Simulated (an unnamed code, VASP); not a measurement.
## RbCl in VASP and in the unnamed code

```
Rb Cl
1.0
     3.96204    0.00000    0.00000
     0.00000    3.96204    0.00000
     0.00000    0.00000    3.96204
Rb Cl
1 1
Direct
  0.00000 0.00000 0.00000
  0.50000 0.50000 0.50000
```

Change from the starting cell: volume scaled by 1.02.

Alike in both runs: task single point; functional PBE; k mesh 7 × 7 × 7; occupations fermi-dirac, width 0.05 eV; no spin polarisation.

```csv
,VASP,unnamed code
version,VASP 6.6.1,unnamed code
potentials or method,"VASP PAW PBE potentials, release 64 (Rb_sv, Cl)",unnamed-code PAW
plane-wave cutoff (eV),520,420
valence electrons in the cell,16,16
```

|  | VASP | unnamed code | unnamed code less VASP |
| --- | --- | --- | --- |
| gap on the k mesh at the Fermi level (eV) | 4.90 | 4.90 | +0.001 |
| least direct gap on the mesh (eV) | 4.98 | 4.98 | +0.001 |
| pressure (GPa) | 0.5 | 0.5 | -0.01 |

Caveats: an odd mesh through Γ misses points on the zone boundary, where band edges often lie (VASP); odd divisions of the mesh miss points on the zone boundary, where band edges often lie, so the gap on the mesh can be too wide (unnamed code).

Cost of the runs:

- unnamed code: 1.1 s of wall time on 1 thread of an Intel Xeon at 2.3 GHz, started by `dft run input.yaml --threads 1 --pin off --max-ram 3584MiB --backend cpu --events-out ev --progress --plain --runs-dir out`.

Each time is that of a single run on a shared host, so it is rough. A time includes anything else that the run computed. The unnamed code was a development build.
